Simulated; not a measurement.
## RuN under changes of volume

One of the cells (11.886 Å³/atom); the others are scaled copies at fixed shape and fractional positions:

```
CELL_PARAMETERS angstrom
0.00000 2.28214 2.28214
2.28214 0.00000 2.28214
2.28214 2.28214 0.00000
ATOMIC_POSITIONS crystal
Ru 0.00000 0.00000 0.00000
N 0.25000 0.25000 0.25000
```

The cell comes from a database or a generator and needn't be the stable form of this composition.

```yaml
Program: an electronic-structure code
Functional: PBE0
Potentials_or_basis: built-in PAW
Cutoff: "420 eV (not typed: the program's choice for these potentials)"
k_mesh: 6 × 6 × 6
Occupations: fermi-dirac, width 0.05 eV
Spin: no spin polarisation
```

```tsv
volume (Å³/atom)	energy over the lowest point (meV/atom)	pressure (GPa)
11.173	1.70	4.4
11.410	0.00	-2.0
11.648	7.31	-7.7
11.886	22.53	-12.7
12.123	44.85	-17.2
12.361	?	?
12.599	106.33	-24.4
```

**Question.** What does the run at 12.361 Å³/atom give?

**Answer.** Energy over the lowest point 72.50 meV/atom; pressure -20.8 GPa.

Worked out: A Birch-Murnaghan fit of order 3 (a polynomial in V^(-2/3)) to the other rows has its minimum at 11.33 Å³/atom with B0 = V·E''(V) = 307 GPa and B' = 5.7. It gives 72.97 meV/atom at 12.361 Å³/atom, against the run's 72.50, and -dE/dV = -20.8 GPa, against -20.8.

Energies are extrapolated to zero smearing.

Caveats: all runs use coarse meshes; the PAW data sets come from PBE, with cores solved anew for the run's functional, which leaves a small shift of forces and pressure; the thresholds are loose for stress.

Time and hardware: 7 timed runs behind this (PBE0 single point; inputs of 2 atoms) took 14 to 42 s of wall time each (median 18 s), on 2 threads of Arm Neoverse V1. Launch command: `dft run input.yaml --threads 2 --pin off --max-ram 5632MiB --backend cpu --events-out ev --progress --plain --runs-dir out`. The hosts were shared with other jobs. The program was a development build.
